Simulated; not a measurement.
# Co2Ge: an axial (c/a) deformation path

This session takes Co2Ge and sets out to look for other minima along an axial (c/a) path.

Program: an electronic-structure code. Level of theory: DFT PBEsol, scalar-relativistic, plane waves, PAW. These are calculated values, not measurements.

2 further runs of the same task are left out: 2 set aside as unsound or not needed.

## Step 1: The starting structure

It takes space group P6_3/mmc (No. 194, hexagonal). Conventional cell: a = 3.947 Å, b = 3.947 Å, c = 4.932 Å, α = 90.00°, β = 90.00°, γ = 120.00°. Co (site symmetry -6m2) is surrounded by 5 Ge at 2.28 to 2.47 Å and 6 Co at 2.59 Å. Co (site symmetry -3m) has 8 Co at 2.47 to 2.59 Å and 6 Ge at 2.59 Å as nearest neighbours. Ge (site symmetry -6m2) is surrounded by 11 Co at 2.28 to 2.59 Å.

Coordinates:

```cif
data_structure
_symmetry_space_group_name_H-M 'P6_3/mmc'
_symmetry_Int_Tables_number 194
_cell_length_a 3.9474
_cell_length_b 3.9474
_cell_length_c 4.9315
_cell_angle_alpha 90.000
_cell_angle_beta 90.000
_cell_angle_gamma 120.000
_cell_volume 66.55
loop_
_atom_site_label
_atom_site_type_symbol
_atom_site_symmetry_multiplicity
_atom_site_Wyckoff_symbol
_atom_site_fract_x
_atom_site_fract_y
_atom_site_fract_z
_atom_site_occupancy
Co1 Co 2 d 0.66667 0.33333 0.25000 1
Co2 Co 2 a 0.00000 0.00000 0.50000 1
Ge1 Ge 2 c 0.33333 0.66667 0.25000 1
```

It goes back to an entry of the Materials Project.

It is the result of an earlier relaxation at this level (volume 11.09 Å³/atom; gap on the mesh: none (metal)).

## Step 2: The reference: the undisturbed cell on the scan's mesh

input.yaml reads:

```yaml
crystal:
  lattice:
    - [3.9474182888, 0.0, 0.0]
    - [-1.9737091444, 3.4185645174, 0.0]
    - [0.0, 0.0, 4.9315108733]
  atoms:
    - { symbol: Co, position: [0.6666666667, 0.3333333333, 0.25] }
    - { symbol: Co, position: [0.0, 0.0, 0.5] }
    - { symbol: Co, position: [0.0, 0.0, 0.0] }
    - { symbol: Co, position: [0.3333333333, 0.6666666667, 0.75] }
    - { symbol: Ge, position: [0.3333333333, 0.6666666667, 0.25] }
    - { symbol: Ge, position: [0.6666666667, 0.3333333333, 0.75] }
basis:
  ecutwfc: 420
kpoints:
  mp_grid: { grid: [18, 18, 12] }
hamiltonian:
  xc: pbesol
scf:
  occupations: { method: gaussian, width: 0.15 }
output:
  forces: true
  stress: true
  eigenvalues: true
```

Launch:

```
$ dft run input.yaml --threads 1 --pin off --max-ram 2560MiB --backend cpu --events-out ev --progress --plain --runs-dir out
```

What it wrote, shortened:

```text
Warning: RAYON_NUM_THREADS=1 ignored (pool sized by the plan → 1); use --threads N
[...]
Pseudopotentials: kind: paw
Pseudopotential: Co, paw, valence charge 17, recommended cutoff 420 eV (normal), Co.paw
Pseudopotential: Ge, paw, valence charge 14, recommended cutoff 420 eV (normal), Ge.paw
Functional definition: PBEsol
[...]
Crystal: 6 atoms, lattice volume = 66.548 Å³
Basis set: ecut = 420 eV, 1313 PW (Γ), exchange–correlation on 54×54×72 points (8 copies of the dense FFT grid, shifted against one another)
Bands: 58, of which v1, the nominal top of the filled ones, is band 48 counted from 1 (47 counted from 0)
Symmetry: 24 space group operations
Space group: P63/mmc (ITA 194), of the structure as read, at distance tolerance 4.1e-5 Å
k-points: 259 of 3888
[...]
SCF iter   1: F=—  HF=-28879.965753 eV  |F-HF|=—  |Δ(HF+E_count)|=         —  Δρ=2.53e-2  dr2=2.36e-1  ethr=1.77e-3  ⟨swp⟩=5.5  Hψ=47229  notcnv=0  defer=49
[...]
SCF iter   8: F=-28879.928608 eV  HF=-28879.928608 eV  |F-HF|=9.16e-8  |Δ(HF+E_count)|=   2.25e-7  Δρ=1.34e-5  dr2=9.80e-8  ethr=1.04e-10  ⟨swp⟩=7.1  Hψ=64679  notcnv=0
[...]
SCF converged after 8 iterations
Free energy (F): -28879.928608 eV
[...]
E sigma→0 (E₀):  -28879.894397 eV
Entropy (-TS):   -0.068422 eV (-11.404 meV/atom)
Fermi energy:    18.751128 eV
[...]
--- Forces (eV/Å), atoms counted from 1 ---
  atom   1  Co     0.00000000     0.00000000     0.00000000
  atom   2  Co     0.00000000    -0.00000000     0.00000000
  atom   3  Co     0.00000000     0.00000000     0.00000000
  atom   4  Co    -0.00000000    -0.00000000     0.00000000
  atom   5  Ge    -0.00000000     0.00000000     0.00000000
  atom   6  Ge    -0.00000000    -0.00000000     0.00000000
[...]
--- Stress (GPa, compression-positive) ---
        0.068307      -0.000000       0.000000
        0.000000       0.068307       0.000000
        0.000000       0.000000       0.056033
  P = ⅓ Tr σ = 0.0642 GPa (0.642 kbar)
--- Band table (eV; the first three rows and the last of 259) ---
[...]
```

Wall time 25 s (1 thread of Intel Xeon 6975P-C (Granite Rapids), shared host); peak memory 0.94 GiB.

Reference values: F = -28879.9286 eV; pressure 0.06 GPa; largest force 0.000 eV/Å; gap on the mesh none (metal).

## Step 3: Setting up an axial (c/a) deformation path

At fixed volume and fractional coordinates, lengths along (0.000, 0.000, 1.000) are scaled against those across it; ρ is that ratio over its starting value.

## Step 4: ρ = 0.850

input.yaml, as its differences from that of step 2:

```diff
@@ -2,5 +2,5 @@
   lattice:
-    - [3.9474182888, 0.0, 0.0]
-    - [-1.9737091444, 3.4185645174, 0.0]
-    - [0.0, 0.0, 4.9315108733]
+    - [4.1671599805, 0.0, 0.0]
+    - [-2.0835799902, 3.6088664047, 0.0]
+    - [0.0, 0.0, 4.4251291005]
   atoms:
```

Launch:

```
$ dft run input.yaml --threads 1 --pin off --max-ram 2560MiB --backend cpu --events-out ev --progress --plain --runs-dir out
```

What it wrote, shortened:

```text
Warning: RAYON_NUM_THREADS=1 ignored (pool sized by the plan → 1); use --threads N
[...]
Pseudopotentials: kind: paw
Pseudopotential: Co, paw, valence charge 17, recommended cutoff 420 eV (normal), Co.paw
Pseudopotential: Ge, paw, valence charge 14, recommended cutoff 420 eV (normal), Ge.paw
Functional definition: PBEsol
[...]
Crystal: 6 atoms, lattice volume = 66.548 Å³
Basis set: ecut = 420 eV, 1269 PW (Γ), exchange–correlation on 60×60×60 points (8 copies of the dense FFT grid, shifted against one another)
Bands: 58, of which v1, the nominal top of the filled ones, is band 48 counted from 1 (47 counted from 0)
Symmetry: 24 space group operations
Space group: P63/mmc (ITA 194), of the structure as read, at distance tolerance 4.1e-5 Å
k-points: 259 of 3888
[...]
SCF iter   1: F=—  HF=-28878.655018 eV  |F-HF|=—  |Δ(HF+E_count)|=         —  Δρ=2.21e-2  dr2=1.61e-1  ethr=1.77e-3  ⟨swp⟩=5.5  Hψ=48096  notcnv=0  defer=47
[...]
SCF iter   8: F=-28878.624768 eV  HF=-28878.624769 eV  |F-HF|=4.41e-8  |Δ(HF+E_count)|=   1.28e-8  Δρ=9.50e-6  dr2=4.83e-8  ethr=1.04e-10  ⟨swp⟩=7.2  Hψ=61737  notcnv=0
[...]
SCF converged after 8 iterations
Free energy (F): -28878.624768 eV
[...]
E sigma→0 (E₀):  -28878.575152 eV
Entropy (-TS):   -0.099232 eV (-16.539 meV/atom)
Fermi energy:    18.951169 eV
[...]
--- Forces (eV/Å), atoms counted from 1 ---
  atom   1  Co    -0.00000000    -0.00000000     0.00000000
  atom   2  Co     0.00000000    -0.00000000     0.00000000
  atom   3  Co     0.00000000    -0.00000000     0.00000000
  atom   4  Co     0.00000000     0.00000000     0.00000000
  atom   5  Ge     0.00000000    -0.00000000     0.00000000
  atom   6  Ge    -0.00000000     0.00000000     0.00000000
[...]
--- Stress (GPa, compression-positive) ---
      -14.352020       0.000000       0.000000
        0.000000     -14.352020       0.000000
        0.000000       0.000000      45.319959
  P = ⅓ Tr σ = 5.5386 GPa (55.386 kbar)
--- Band table (eV; the first three rows and the last of 259) ---
[...]
```

It took 27 s on 1 thread of Intel Xeon 6975P-C (Granite Rapids), shared host; peak memory 0.94 GiB.

## Step 5: ρ = 1.200

input.yaml, as its differences from that of step 4:

```diff
@@ -2,5 +2,5 @@
   lattice:
-    - [4.1671599805, 0.0, 0.0]
-    - [-2.0835799902, 3.6088664047, 0.0]
-    - [0.0, 0.0, 4.4251291005]
+    - [3.7146628308, 0.0, 0.0]
+    - [-1.8573314154, 3.216992378, 0.0]
+    - [0.0, 0.0, 5.5688752903]
   atoms:
```

Launch:

```
$ dft run input.yaml --threads 1 --pin off --max-ram 2560MiB --backend cpu --events-out ev --progress --plain --runs-dir out
```

What it wrote, shortened:

```text
[...]
SCF converged after 9 iterations
Free energy (F): -28878.610646 eV
[...]
E sigma→0 (E₀):  -28878.563050 eV
Entropy (-TS):   -0.095190 eV (-15.865 meV/atom)
Fermi energy:    18.587400 eV
[...]
--- Forces (eV/Å), atoms counted from 1 ---
  atom   1  Co    -0.00000000    -0.00000000     0.00000000
  atom   2  Co     0.00000000    -0.00000000     0.00000000
  atom   3  Co     0.00000000    -0.00000000    -0.00000000
  atom   4  Co     0.00000000     0.00000000     0.00000000
  atom   5  Ge     0.00000000    -0.00000000    -0.00000000
  atom   6  Ge     0.00000000     0.00000000     0.00000000
[...]
--- Stress (GPa, compression-positive) ---
       28.544262      -0.000000       0.000000
       -0.000000      28.544262       0.000000
        0.000000       0.000000     -19.045362
  P = ⅓ Tr σ = 12.6811 GPa (126.811 kbar)
--- Band table (eV; the first three rows and the last of 259) ---
[...]
```

Wall time 26 s (1 thread of Intel Xeon 6975P-C (Granite Rapids), shared host); peak memory 0.94 GiB.

## Step 6: At ρ = 0.920

input.yaml, as its differences from that of step 5:

```diff
@@ -2,5 +2,5 @@
   lattice:
-    - [3.7146628308, 0.0, 0.0]
-    - [-1.8573314154, 3.216992378, 0.0]
-    - [0.0, 0.0, 5.5688752903]
+    - [4.0586712312, 0.0, 0.0]
+    - [-2.0293356156, 3.5149123918, 0.0]
+    - [0.0, 0.0, 4.6648592716]
   atoms:
```

Launch:

```
$ dft run input.yaml --threads 1 --pin off --max-ram 2560MiB --backend cpu --events-out ev --progress --plain --runs-dir out
```

What it wrote, shortened:

```text
Warning: RAYON_NUM_THREADS=1 ignored (pool sized by the plan → 1); use --threads N
[...]
Pseudopotentials: kind: paw
Pseudopotential: Co, paw, valence charge 17, recommended cutoff 420 eV (normal), Co.paw
Pseudopotential: Ge, paw, valence charge 14, recommended cutoff 420 eV (normal), Ge.paw
Functional definition: PBEsol
[...]
Crystal: 6 atoms, lattice volume = 66.548 Å³
Basis set: ecut = 420 eV, 1299 PW (Γ), exchange–correlation on 60×60×64 points (8 copies of the dense FFT grid, shifted against one another)
Bands: 58, of which v1, the nominal top of the filled ones, is band 48 counted from 1 (47 counted from 0)
Symmetry: 24 space group operations
Space group: P63/mmc (ITA 194), of the structure as read, at distance tolerance 4.1e-5 Å
k-points: 259 of 3888
[...]
SCF iter   1: F=—  HF=-28879.631718 eV  |F-HF|=—  |Δ(HF+E_count)|=         —  Δρ=2.50e-2  dr2=2.20e-1  ethr=1.77e-3  ⟨swp⟩=5.5  Hψ=47890  notcnv=0  defer=52
[...]
SCF iter   8: F=-28879.594819 eV  HF=-28879.594819 eV  |F-HF|=8.07e-8  |Δ(HF+E_count)|=   6.49e-8  Δρ=1.42e-5  dr2=8.03e-8  ethr=1.04e-10  ⟨swp⟩=8.2  Hψ=59448  notcnv=0
[...]
SCF converged after 8 iterations
Free energy (F): -28879.594819 eV
[...]
E sigma→0 (E₀):  -28879.553836 eV
Entropy (-TS):   -0.081965 eV (-13.661 meV/atom)
Fermi energy:    18.825900 eV
[...]
--- Forces (eV/Å), atoms counted from 1 ---
  atom   1  Co    -0.00000000     0.00000000     0.00000000
  atom   2  Co     0.00000000     0.00000000     0.00000000
  atom   3  Co     0.00000000     0.00000000     0.00000000
  atom   4  Co     0.00000000    -0.00000000     0.00000000
  atom   5  Ge    -0.00000000     0.00000000     0.00000000
  atom   6  Ge    -0.00000000    -0.00000000     0.00000000
[...]
--- Stress (GPa, compression-positive) ---
       -9.308186       0.000000       0.000000
        0.000000      -9.308186       0.000000
        0.000000       0.000000      20.091299
  P = ⅓ Tr σ = 0.4916 GPa (4.916 kbar)
--- Band table (eV; the first three rows and the last of 259) ---
[...]
```

Run time: 24 s. Hardware: 1 thread of Intel Xeon 6975P-C (Granite Rapids), shared host; peak memory 0.94 GiB.

## Step 7: Point ρ = 1.100

input.yaml, as its differences from that of step 6:

```diff
@@ -2,5 +2,5 @@
   lattice:
-    - [4.0586712312, 0.0, 0.0]
-    - [-2.0293356156, 3.5149123918, 0.0]
-    - [0.0, 0.0, 4.6648592716]
+    - [3.82397978, 0.0, 0.0]
+    - [-1.91198989, 3.311663633, 0.0]
+    - [0.0, 0.0, 5.2550290172]
   atoms:
```

Launch:

```
$ dft run input.yaml --threads 1 --pin off --max-ram 2560MiB --backend cpu --events-out ev --progress --plain --runs-dir out
```

What it wrote, shortened:

```text
Warning: RAYON_NUM_THREADS=1 ignored (pool sized by the plan → 1); use --threads N
[...]
Pseudopotentials: kind: paw
Pseudopotential: Co, paw, valence charge 17, recommended cutoff 420 eV (normal), Co.paw
Pseudopotential: Ge, paw, valence charge 14, recommended cutoff 420 eV (normal), Ge.paw
Functional definition: PBEsol
[...]
Crystal: 6 atoms, lattice volume = 66.548 Å³
Basis set: ecut = 420 eV, 1289 PW (Γ), exchange–correlation on 54×54×72 points (8 copies of the dense FFT grid, shifted against one another)
Bands: 58, of which v1, the nominal top of the filled ones, is band 48 counted from 1 (47 counted from 0)
Symmetry: 24 space group operations
Space group: P63/mmc (ITA 194), of the structure as read, at distance tolerance 4.1e-5 Å
k-points: 259 of 3888
[...]
SCF iter   1: F=—  HF=-28879.575704 eV  |F-HF|=—  |Δ(HF+E_count)|=         —  Δρ=2.63e-2  dr2=2.73e-1  ethr=1.77e-3  ⟨swp⟩=5.5  Hψ=47629  notcnv=0  defer=40
[...]
SCF iter   9: F=-28879.538604 eV  HF=-28879.538604 eV  |F-HF|=1.37e-8  |Δ(HF+E_count)|=   2.76e-8  Δρ=5.98e-6  dr2=1.78e-8  ethr=1.04e-10  ⟨swp⟩=8.1  Hψ=51986  notcnv=0
[...]
SCF converged after 9 iterations
Free energy (F): -28879.538604 eV
[...]
E sigma→0 (E₀):  -28879.500264 eV
Entropy (-TS):   -0.076680 eV (-12.780 meV/atom)
Fermi energy:    18.680527 eV
[...]
--- Forces (eV/Å), atoms counted from 1 ---
  atom   1  Co    -0.00000000     0.00000000     0.00000000
  atom   2  Co     0.00000000    -0.00000000     0.00000000
  atom   3  Co     0.00000000    -0.00000000     0.00000000
  atom   4  Co    -0.00000000    -0.00000000    -0.00000000
  atom   5  Ge     0.00000000     0.00000000     0.00000000
  atom   6  Ge    -0.00000000    -0.00000000    -0.00000000
[...]
--- Stress (GPa, compression-positive) ---
       14.220753       0.000000      -0.000000
       -0.000000      14.220753      -0.000000
       -0.000000      -0.000000     -14.149442
  P = ⅓ Tr σ = 4.7640 GPa (47.640 kbar)
--- Band table (eV; the first three rows and the last of 259) ---
[...]
```

Run time: 26 s. Hardware: 1 thread of Intel Xeon 6975P-C (Granite Rapids), shared host; peak memory 0.94 GiB.

## Step 8: At ρ = 0.960

input.yaml, as its differences from that of step 7:

```diff
@@ -2,5 +2,5 @@
   lattice:
-    - [3.82397978, 0.0, 0.0]
-    - [-1.91198989, 3.311663633, 0.0]
-    - [0.0, 0.0, 5.2550290172]
+    - [4.0014992322, 0.0, 0.0]
+    - [-2.0007496161, 3.4653999883, 0.0]
+    - [0.0, 0.0, 4.799111244]
   atoms:
```

Launch:

```
$ dft run input.yaml --threads 1 --pin off --max-ram 2560MiB --backend cpu --events-out ev --progress --plain --runs-dir out
```

What it wrote, shortened:

```text
[...]
SCF converged after 8 iterations
Free energy (F): -28879.850215 eV
[...]
E sigma→0 (E₀):  -28879.814067 eV
Entropy (-TS):   -0.072296 eV (-12.049 meV/atom)
Fermi energy:    18.781711 eV
[...]
--- Forces (eV/Å), atoms counted from 1 ---
  atom   1  Co    -0.00000000    -0.00000000     0.00000000
  atom   2  Co     0.00000000    -0.00000000     0.00000000
  atom   3  Co     0.00000000    -0.00000000     0.00000000
  atom   4  Co    -0.00000000     0.00000000     0.00000000
  atom   5  Ge     0.00000000    -0.00000000     0.00000000
  atom   6  Ge     0.00000000     0.00000000     0.00000000
[...]
--- Stress (GPa, compression-positive) ---
       -4.989992      -0.000000       0.000000
        0.000000      -4.989992       0.000000
        0.000000       0.000000       9.041361
  P = ⅓ Tr σ = -0.3129 GPa (-3.129 kbar)
--- Band table (eV; the first three rows and the last of 259) ---
[...]
```

Run time: 26 s. Hardware: 1 thread of Intel Xeon 6975P-C (Granite Rapids), shared host; peak memory 0.94 GiB.

## Step 9: The scan collected

All points in order; energies are free energies above the reference cell:

| ρ | ΔE (meV/atom) | pressure (GPa) | space group |
| --- | --- | --- | --- |
| 0.850 | 217.3 | 5.5 | P6_3/mmc |
| 0.920 | 55.6 | 0.5 | P6_3/mmc |
| 0.960 | 13.1 | -0.3 | P6_3/mmc |
| 1.000 | 0.0 | 0.1 | P6_3/mmc |
| 1.100 | 65.0 | 4.8 | P6_3/mmc |
| 1.200 | 219.7 | 12.7 | P6_3/mmc |

## Step 10: What came out

```
     quantity                        value
highest point  219.7 meV/atom at ρ = 1.200
```

No sampled point lies below the undisturbed cell. No further minimum shows among the sampled points. Spin polarisation is off in the runs that give these values; a magnetic solution could lie lower.
